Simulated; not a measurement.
Runs of the program on PtS. Symmetry: P4_2/mmc, No. 131, tetragonal system. Conventional cell: a = 3.494 Å, b = 3.494 Å, c = 6.116 Å, α = 90.00°, β = 90.00°, γ = 90.00°. Pt (site symmetry mmm) has 4 S at 2.32 Å as nearest neighbours. S (site symmetry -4m2) has 4 Pt at 2.32 Å as nearest neighbours. The cell comes from a database or a generator and needn't be the stable form of this composition.

| task | level | cutoff (eV) | gap on the mesh (eV) | pressure (GPa) | V0 of scaled cells (Å³/atom) | B0 (GPa) |
| --- | --- | --- | --- | --- | --- | --- |
| equation of state | r2SCAN | - | - | - | 18.67 | (a) |
| equation of state | LDA | - | - | - | 17.97 | (d) |
| equation of state | PBEsol | - | - | - | 18.31 | 160 |
| band structure | LDA | 281 | 0.41 | -5.9 | - | - |
| band structure | PBEsol | 281 | (b) | -3.0 | - | - |
| band structure | r2SCAN | 281 | (c) | 0.0 | - | - |

Alike in all rows: potentials or basis all-electron LAPW, scalar-relativistic; no spin polarisation; cell as given; k mesh 8 × 8 × 5; smearing fermi-dirac 0.05 eV; basis error allowed 0.002 eV/atom.

**Question.** Fill in the values left out.

**Answer.** (a) 153; (b) 0.45; (c) 0.81; (d) 170.

Caveats: the cell was scaled at fixed shape and fractional positions, which overstates the stiffness of a crystal with free parameters, most of all of layers and chains (some runs); spin-orbit coupling is left out, which moves the levels of the heavy elements (some runs).

A k mesh can miss the band edges, and the runs leave out spin-orbit coupling on Pt.

Not every run made on this cell is shown here.

Wall time of the runs with 4 atoms in the input: r2SCAN band structure, 40 s; PBEsol band structure, 41 s; LDA band structure, 41 s; LDA equation of state, 3.1 min; PBEsol equation of state, 3.1 min; r2SCAN equation of state, 3.4 min. They ran on 2 threads of Arm Neoverse V2 or Intel Xeon Platinum 8259CL (Skylake/Cascade Lake). Each time covers all that its run computed. The hosts were shared, so the times are rough. The program was a development build.
